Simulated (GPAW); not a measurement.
# AlP in GPAW: the effect of functional

AlP:

```
P Al
1.0
     0.00000    2.72550    2.72550
     2.72550    0.00000    2.72550
     2.72550    2.72550    0.00000
P Al
1 1
Direct
  0.75000 0.75000 0.75000
  0.00000 0.00000 0.00000
```

Alike in all runs:

* Program: GPAW 26.7.0
* Task: single point
* Cutoff: 600 eV
* Basis: pw
* k mesh: 8 × 8 × 8
* Occupations: fermi-dirac, width 0.05 eV
* Spin: no spin polarisation

```tsv
functional	potentials or basis	gap on the mesh (eV)
LDA	the program's PAW data sets (release 1.2.1) made for this functional	1.44
PBE	GPAW PAW data sets (gpaw-data 1.2.1)	1.57
AM05	PAW data sets generated in the run's folder for this functional	1.49
vdW-DF2	GPAW PAW data sets (gpaw-data 1.2.1)	?
optB88-vdW	GPAW PAW data sets (gpaw-data 1.2.1)	1.67
revPBE	the program's PAW data sets (release 1.2.1) made for this functional	1.62
vdW-DF-cx	GPAW PAW data sets (gpaw-data 1.2.1)	1.51
PW91	PAW data sets generated in the run's folder for this functional	1.58
```

Task: What does the run with functional vdW-DF2 give?

Result: gap on the mesh 1.93 eV.

A k mesh can miss the band edges.

Run times: 8 timed runs behind this (inputs of 2 atoms) took 12 to 14 s of wall time each (median 12 s), on one thread of Arm Neoverse V1. Of these: LDA single point, 12 s; revPBE single point, 12 s; vdW-DF2 single point, 14 s; PW91 single point, 14 s. Each time covers all that its run computed. The hosts were shared, so the times are rough.
